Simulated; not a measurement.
## ScIr₂: computed properties

The calculation used DFT PBEsol, scalar-relativistic, plane waves, PAW.

Cutoff 420 eV; k points 8×8×8 on the computed 6-atom cell (Γ-centred); Gaussian smearing, width 0.10 eV; no spin polarisation.

The structure is relaxed at this level of theory with its symmetry kept. Whether it is the stable form of this composition wasn't checked.

It takes space group Fd-3m (No. 227, cubic). The conventional cell has a = 7.324 Å, b = 7.324 Å, c = 7.324 Å, α = 90.00°, β = 90.00°, γ = 90.00°. Sc (site symmetry -43m) has 12 Ir at 3.04 Å and 4 Sc at 3.17 Å as nearest neighbours. Around Ir (site symmetry -3m) lie 6 Ir at 2.59 Å.

| Item | Value |
| --- | --- |
| Volume per atom | 16.37 Å³ |
| Formation energy from the elements' standard states (uncorrected) | -0.723 eV/atom |
| Kohn–Sham band gap | none (metal) |
| Density of states at the Fermi level | 2.97 states/eV per cell |
| Löwdin character within 0.5 eV of the Fermi level | Ir 5d 68 %, Sc 3d 22 %, unprojected 5 % |
| Bulk modulus | 238 GPa |
| Its pressure derivative | 4.6 |
| Bader charges (e) | Sc (2 in the cell) 1.57, Ir (4 in the cell) -0.79 |

Spin-orbit coupling is left out, which matters for the bands of heavy elements.

Run times: 11 of the runs behind this took 2.6 to 61 s of wall time each (median 6.8 s), on 1 to 4 threads of Arm Neoverse V2 (where recorded). For example: PBEsol single point (8 runs), 5.7 to 61 s each on one thread; PBEsol cell relaxation, 42 s on one thread. This isn't a like-for-like benchmark. Some hosts were shared with other jobs. The program was a development build.
